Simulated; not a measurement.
All numbers below come from an electronic-structure code, DFT PBE, scalar-relativistic, plane waves, PAW, and for the lanthanide a 4f-in-core norm-conserving potential. All cells share a 690 eV cutoff and Γ-centred k meshes spaced at most about 0.3 Å⁻¹ (about 0.25 or finer for metals, 2π included). No spin polarisation.

All energies are static (0 K, no zero-point motion).

Question: Order these relaxed structures of HoTe3 by energy, lowest first, with the energy over the lowest of them.
A.

Space group P6_3/mmc (No. 194). a = 6.645 Å, b = 6.645 Å, c = 5.969 Å, α = 90.00°, β = 90.00°, γ = 120.00°
| atom | site | symmetry | x | y | z |
| --- | --- | --- | --- | --- | --- |
| Ho | 2d | -6m2 | 0.3333 | 0.6667 | 0.7500 |
| Te | 6h | mm2 | 0.1740 | 0.3480 | 0.2500 |

B.

Space group Im-3m (No. 229). a = 6.375 Å, b = 6.375 Å, c = 6.375 Å, α = 90.00°, β = 90.00°, γ = 90.00°
| atom | site | symmetry | x | y | z |
| --- | --- | --- | --- | --- | --- |
| Ho | 2a | m-3m | 0.0000 | 0.0000 | 0.0000 |
| Te | 6b | 4/mm.m | 0.5000 | 0.0000 | 0.0000 |

C.

Space group Pm-3m (No. 221). a = 4.858 Å, b = 4.858 Å, c = 4.858 Å, α = 90.00°, β = 90.00°, γ = 90.00°
| atom | site | symmetry | x | y | z |
| --- | --- | --- | --- | --- | --- |
| Ho | 1a | m-3m | 0.0000 | 0.0000 | 0.0000 |
| Te | 3c | 4/mm.m | 0.5000 | 0.5000 | 0.0000 |

D.

Space group Fm-3m (No. 225). a = 7.680 Å, b = 7.680 Å, c = 7.680 Å, α = 90.00°, β = 90.00°, γ = 90.00°
```
atom  site  symmetry       x       y       z
  Ho    4a      m-3m  0.0000  0.0000  0.0000
  Te    4b      m-3m  0.5000  0.0000  0.0000
  Te    8c      -43m  0.2500  0.2500  0.7500
```

E.

Space group Cmcm (No. 63). a = 4.327 Å, b = 26.709 Å, c = 4.331 Å, α = 90.00°, β = 90.00°, γ = 90.00°
```tsv
atom	site	symmetry	x	y	z
Ho	4c	m2m	0.5000	0.6732	0.2500
Te	4c	m2m	0.5000	0.7922	0.2500
Te	4c	m2m	0.5000	0.9201	0.7500
Te	4c	m2m	0.5000	0.5799	0.7500
```

Answer: E (0 meV/atom), B (368 meV/atom), A (419 meV/atom), D (529 meV/atom), C (563 meV/atom). Forms: E Cmcm; B Im-3m; A Ni3Sn (D0_19) type, P6_3/mmc; D BiF3 (D0_3) type, Fm-3m; C Cu3Au (L1_2) type, Pm-3m. Counting Te atoms around Ho (those within 1.25 times the shortest such distance or 1.15 times the sum of covalent radii, 1.27 where that leaves under three; a plus sign parts nearer from farther groups): E has Ho 9; B has Ho 6; A has Ho 12; D has Ho 8+6; C has Ho 12. Origin: A, B, C and D, invented; E, reached from a measured cell (COD).

Weakly bound directions are ill-defined at this level, which has no dispersion term (Cmcm), and this can change margins and order among such cells. Spin–orbit coupling, which can matter for Te, is left out. In Im-3m, Fm-3m, Pm-3m an odd number of valence electrons (the lanthanide is held trivalent, its 4f shell in the core) allows no gap without spin; another valence of the lanthanide, a larger cell or a magnetic state could open one. Cells relaxed within their symmetry can be saddle points. Some candidate types were left out of the draw beforehand, so a known form may be missing.

The lanthanide is trivalent by construction, without f bands, f moments or other valences.
